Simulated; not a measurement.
# SiC (Moissanite 3C) (F-43m): single point with PBE

Aim: the single point of SiC (Moissanite 3C) with PBE.

Program: an electronic-structure code. These are calculated values, not measurements. Logs are shortened: lines on timing, memory, paths and dates and some standing lists are left out, and cuts for length are marked.

**What was measured.**

“Insight into the structural, elastic and electronic properties of a new orthorhombic 6O-SiC polytype”, 2020, pmc:7200658 quotes, for a bulk crystal of SiC: band gap 2.4 eV (indirect).

How close the calculation comes is told below.

## 1. Starting point

It takes space group F-43m (No. 216, cubic). The conventional cell has a = 4.358 Å, b = 4.358 Å, c = 4.358 Å, α = 90.00°, β = 90.00°, γ = 90.00°. Si (site symmetry -43m) is surrounded by 4 C at 1.89 Å. Around C (site symmetry -43m) lie 4 Si at 1.89 Å.

## 2. Single point, PBE

input.yaml

```yaml
crystal:
  lattice:
    - [0.0, 2.179, 2.179]
    - [2.179, 0.0, 2.179]
    - [2.179, 2.179, 0.0]
  atoms:
    - { symbol: Si, position: [0.0, 0.0, 0.0] }
    - { symbol: C, position: [0.75, 0.75, 0.75] }
kpoints:
  mp_grid: { grid: [6, 6, 6] }
scf:
  occupations: { method: fermi_dirac, width: 0.03 }
hamiltonian:
  xc: pbe
  pseudopotentials: { kind: all_electron, lapw: { basis_error: 0.002 } }
output:
  forces: true
  stress: true
  eigenvalues: true
```

Potentials or basis: all-electron LAPW, scalar-relativistic.

Command:

```sh
dft run input.yaml --threads 1 --pin off --max-ram 3072MiB --backend cpu --events-out ev --progress --plain --runs-dir out
```

Log:

```text
Warning: RAYON_NUM_THREADS=1 ignored (pool sized by the plan → 1); use --threads N
LAPW: plane waves up to 9.140 Å⁻¹, error target 2.0e-3 eV per atom; small_component_spin mean_spin; C in spheres of 0.887 Å, 6 of its electrons in bands, Dirac shells []; Si in spheres of 1.000 Å, 12 of its electrons in bands, Dirac shells [] (how accurate: hamiltonian.pseudopotentials.lapw.basis_error, Limitations)
Engine: dft, x86_64-unknown-linux-gnu
Pseudopotentials: kind: all_electron
Pseudopotential: Si, LAPW, valence charge 12, lapw/all_electron/scalar/gaussian/Si, Koelling and Harmon's equation, gaussian nucleus
Pseudopotential: C, LAPW, valence charge 6, lapw/all_electron/scalar/gaussian/C, Koelling and Harmon's equation, gaussian nucleus
Functional definition: PBE
  parameter kappa = 0.804
  parameter beta = 0.06672455060314922
  exchange = pbe_x(kappa = kappa, mu = beta*pi^2/3)
  correlation = pbe_c(beta = beta)
Crystal: 2 atoms, lattice volume = 20.692 Å³
Basis set: ecut = 318.2685667761874 eV, 283 PW (Γ), exchange–correlation at level 2
Bands: 13, of which v1, the nominal top of the filled ones, is band 9 counted from 1 (8 counted from 0)
Symmetry: 24 space group operations
Space group: F-43m (ITA 216), of the structure as read, at distance tolerance 2.7e-5 Å
k-points: 16 of 216 (time reversal used)
Non-local potential: Si, projectors of the file, none
Non-local potential: C, projectors of the file, none
Initial density: superposition of atomic densities (chi_scale 0.1, normalization cell, long waves kept (reshape's long-wave potential 0.00 eV rms))
Initial wavefunctions: plane waves of lowest kinetic energy (no species holds an atomic orbital)
Functional: x = pbe(κ = 0.804, μ = 0.2195149727645171), c = pbe(β = 0.06672455060314922)
iter 1 solved again at ethr=2.70e-2 eV; its pass at ethr=1.00e-1 eV (dr2=4.87e0 eV) is discarded
SCF iter   1: F=—  HF=-8931.371258 eV  |F-HF|=—  |Δ(HF+E_count)|=         —  Δρ=1.41e-1  dr2=4.87e0  ethr=2.70e-2  ⟨swp⟩=2.0  Hψ=1457  notcnv=0
preconditioner: auto → none  [insulator: Δε(μ)=3.485 eV  Ē_g=14.818 eV  σ=0.030 eV  W_gap=1.00  n_scr=8 (ndim 8)  ℏωp=23.1 eV  f_vac=0.000  D(μ)=0.00/eV (n_scr^D=0)  ε∞_Penn≈3.4]
iter 2 solved again at ethr=1.02e-3 eV; its pass at ethr=2.70e-2 eV (dr2=1.84e-1 eV) is discarded
SCF iter   2: F=—  HF=-8929.622138 eV  |F-HF|=—  |Δ(HF+E_count)|=    1.75e0  Δρ=3.72e-2  dr2=1.85e-1  ethr=1.02e-3  ⟨swp⟩=2.0  Hψ=1120  notcnv=0
SCF iter   3: F=—  HF=-8929.525173 eV  |F-HF|=—  |Δ(HF+E_count)|=         —  Δρ=1.67e-2  dr2=3.58e-2  ethr=1.02e-3  ⟨swp⟩=3.0  Hψ=651  notcnv=0
the basis was enlarged: its passes take 96.7 KiB over the memory plan, 1 of 1 planned eigensolver slots
SCF iter   4: F=—  HF=-8929.523063 eV  |F-HF|=—  |Δ(HF+E_count)|=   2.11e-3  Δρ=1.17e-3  dr2=2.28e-4  ethr=1.99e-4  ⟨swp⟩=2.0  Hψ=564  notcnv=0
SCF iter   5: F=—  HF=-8929.523100 eV  |F-HF|=—  |Δ(HF+E_count)|=   3.69e-5  Δρ=1.94e-4  dr2=3.69e-6  ethr=1.27e-6  ⟨swp⟩=3.0  Hψ=549  notcnv=0
SCF iter   6: F=—  HF=-8929.523106 eV  |F-HF|=—  |Δ(HF+E_count)|=   6.48e-6  Δρ=4.89e-5  dr2=3.34e-7  ethr=2.05e-8  ⟨swp⟩=3.0  Hψ=564  notcnv=0
SCF iter   7: F=-8929.523106 eV  HF=-8929.523106 eV  |F-HF|=4.93e-10  |Δ(HF+E_count)|=   9.04e-8  Δρ=3.64e-6  dr2=1.31e-9  ethr=1.85e-9  ⟨swp⟩=3.0  Hψ=553  notcnv=0
SCF 1 converged in 7 iterations: F = -8929.523106 eV  dr2 = 1.31e-9
SCF converged after 7 iterations
Free energy (F): -8929.523106 eV
Harris-Foulkes:  -8929.523106 eV  (|F-HF|=4.93e-10)
Internal energy: -8929.523106 eV  (E = F + TS)
E sigma→0 (E₀):  -8929.523106 eV
Fermi energy:    11.442791 eV
--- Per-component energies (eV) ---
  E_band       = -1181.993270
  E_kinetic    = 8948.853386
  E_xc         = -717.552416
  E_electrostatic = -17160.824076  (all electrons and nuclei)
  E_smearing   = -0.000000  (= −TS)
  E_closure    = 0.000000  (closes the sum)
  E_atoms      = -8914.489707  (free atoms, spherical and without spin; not in F)
  Σ components = -8929.523106   (vs F -8929.523106, Δ=0.00e0)
  Basis errors (estimates in eV, not in F): energy 1.1e-3 per atom: plane waves 1.0e-3 (6.4e-4 summed), levels above the bands 2.9e-148, relativity 1.5e-8, radial functions 1.1e-4, core shells 1.3e-12; eigenvalues (radial functions only) 4.3e-5; not estimated: angular momenta, meshes, grids; target (lapw.basis_error) 2.0e-3; muffin-tin radii C 0.887 Å, Si 1.000 Å
--- Forces (eV/Å), atoms counted from 1 ---
  atom   1  Si    -0.00000000     0.00000000     0.00000000
  atom   2  C      0.00000000    -0.00000000    -0.00000000
  max |Σ_I F_I| component: 1.39e-17 eV/Å
--- Stress (GPa, compression-positive) ---
        3.327466       0.000000      -0.000000
        0.000000       3.327466       0.000000
       -0.000000       0.000000       3.327466
  P = ⅓ Tr σ = 3.3275 GPa (33.275 kbar)
--- Band table (eV; the first three rows and the last of 16) ---
  k-point 0: bands = ["-252.7792", "-122.3943", "-78.4353", "-78.4353", "-78.4353", "-4.6418", "10.7666", "10.7666", "10.7666", "16.9880", "18.0629", "18.0629", "18.0629"]
  k-point 1: bands = ["-252.7792", "-122.3943", "-78.4357", "-78.4354", "-78.4354", "-4.1024", "8.3935", "10.4360", "10.4360", "17.0989", "18.5811", "18.5811", "19.1092"]
  k-point 2: bands = ["-252.7792", "-122.3942", "-78.4365", "-78.4355", "-78.4355", "-2.5757", "4.5876", "9.9211", "9.9211", "16.4424", "18.4005", "18.4005", "20.6756"]
  k-point 15: bands = ["-252.7792", "-122.3941", "-78.4367", "-78.4362", "-78.4360", "0.5480", "3.4716", "6.2567", "6.3806", "14.7555", "17.8514", "21.5869", "22.9655"]
```

It took 6 s on 1 thread of Intel Xeon at 2.50GHz (Skylake/Cascade Lake), shared host; peak memory 0.23 GiB.

What came out:

```yaml
Free_energy: -8929.5231 eV
Pressure: 3.3 GPa
Band_gap_on_the_k_mesh: 1.35 eV, indirect (least direct gap 4.54 eV)
```

## 3. Against experiment

Step 2. Against the measured gap of SiC, 2.4 eV (indirect; quoted in “Insight into the structural, elastic and electronic properties of a new orthorhombic 6O-SiC polytype”, 2020, pmc:7200658), the calculated 1.35 eV is off by -1.05 eV. The value is that of PBE on a finite k mesh, which can miss the band edges, without temperature or zero-point motion. Semilocal functionals fall short of measured gaps as a rule.
